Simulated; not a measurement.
**K2CaC2O6 — 17O NMR of the central transition**

Cell: a computed structure from the Materials Project (it need not be an observed phase), taken as it stands.

```cif
data_K2CaC2O6
_symmetry_space_group_name_H-M 'R-3m:H'
_symmetry_Int_Tables_number 166
_cell_length_a 5.3911
_cell_length_b 5.3911
_cell_length_c 17.9067
_cell_angle_alpha 90.000
_cell_angle_beta 90.000
_cell_angle_gamma 120.000
loop_
_atom_site_label
_atom_site_type_symbol
_atom_site_symmetry_multiplicity
_atom_site_Wyckoff_symbol
_atom_site_fract_x
_atom_site_fract_y
_atom_site_fract_z
K K 6 c 0.0000 0.0000 0.7908
Ca Ca 3 a 0.0000 0.0000 0.0000
C C 6 c 0.0000 0.0000 0.4126
O O 18 h 0.1384 0.8616 0.5870
```

One atom of each set is listed; the run and its k-mesh use a cell of 11 atoms with edges of 6.73, 6.73, 6.73 Å.

Level of theory: DFT, PBE, plane waves and PAW, scalar-relativistic, 420 eV cutoff, Γ-centred 5×5×5 k-points, Fermi–Dirac smearing 0.02 eV.

17O has I = 5/2 and Q = -25.58 mb (Pyykkö 2018); at 18.8 T its Larmor frequency is ν₀ = 108.6 MHz. Only the quadrupole interaction is simulated: positions count from each site's isotropic chemical shift, and J coupling is left out, as are shift anisotropy and dipolar coupling, which fast spinning averages.

Simulated pattern of one O site (fast magic-angle spinning, Gaussian broadening 0.2 kHz):

| offset (kHz) | height |
| --- | --- |
| -9.250 | 0 |
| -8.826 | 6 |
| -8.403 | 16 |
| -7.979 | 17 |
| -7.556 | 17 |
| -7.133 | 19 |
| -6.709 | 20 |
| -6.286 | 22 |
| -5.862 | 24 |
| -5.439 | 27 |
| -5.016 | 48 |
| -4.592 | 86 |
| -4.169 | 100 |
| -3.745 | 62 |
| -3.322 | 49 |
| -2.899 | 42 |
| -2.475 | 37 |
| -2.052 | 33 |
| -1.628 | 31 |
| -1.205 | 28 |
| -0.782 | 26 |
| -0.358 | 25 |
| 0.065 | 8 |
| 0.489 | 0 |

Q: Which |C_Q| and η does the pattern imply?

A: The pattern spans 8.81 kHz before broadening and its centre of gravity is at -4.01 kHz, which fixes P_Q; the places of the horns and steps fix η. That gives P_Q = 8.52 MHz, |C_Q| = 7.41 MHz and η = 0.98. The sign of C_Q can't be read from the pattern.

The run took 12 s of wall time (12 s of CPU time) and 0.49 GiB at its peak, on 1 thread of Arm Neoverse V1 (aarch64; 8 cores open to the job, memory cap 2.5 GiB, no GPU), a shared host with a load of 0.2 a core.
